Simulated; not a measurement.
# Ti$_{2}$Pd, one cell by several methods

```
CELL_PARAMETERS angstrom
-1.54500 1.54500 4.97673
1.54500 -1.54500 4.97673
1.54500 1.54500 -4.97673
ATOMIC_POSITIONS crystal
Ti 0.34000 0.34000 0.00000
Ti 0.66000 0.66000 0.00000
Pd 0.00000 0.00000 0.00000
```

Atom numbers follow the list: Ti1, Ti2, Pd3.

The cell comes from COD entry 1522585, which wasn't checked; take it as a given geometry. The listed cell was then made from it by scaling, straining or moving an atom.

Spin polarisation is left out, and whether a magnetic state lies lower isn't shown here.

Levels of theory: DFT, PBEsol, PAW with the program's default frozen-core files, scalar-relativistic; DFT, PBEsol, all-electron PAW with datasets made for the crystal, scalar-relativistic; DFT, PBEsol, all-electron LAPW, scalar-relativistic.

For PAW: a Γ-centred 16×16×16 k mesh, Fermi–Dirac smearing of 0.05 eV, cutoff 420 eV, no spin polarisation; the PAW files were made with PBE, and the program remakes their frozen cores for this functional. The crystal-made all-electron datasets (AE datasets) take a cutoff of 300 eV at this cell. LAPW targets a basis error of 0.5 meV/atom. The runs share mesh, smearing and spin set-up. Plane-wave (PAW) pressures include the program's estimate of the Pulay term.

Stress and pressure are positive in compression.

| quantity | PAW | AE datasets | LAPW |
| --- | --- | --- | --- |
| pressure (GPa) | -2.04 | -2.06 | -2.06 |
| stress xx (GPa) | -1.71 | -1.73 | -1.73 |
| stress zz (GPa) | -2.69 | -2.71 | -2.71 |
| force on Ti1, z (eV/Å) | -0.648 | -0.648 | -0.647 |

Timing: 3 timed runs behind this (inputs of 3 atoms) took 25 s to 3.8 min of wall time each, on one thread of Intel Xeon Platinum 8259CL (Skylake/Cascade Lake). Launch command: `dft run input.yaml --threads 1 --pin off --max-ram 4096MiB --backend cpu --events-out ev --progress --plain --runs-dir out`. The hosts were shared with other jobs. The program was a development build.
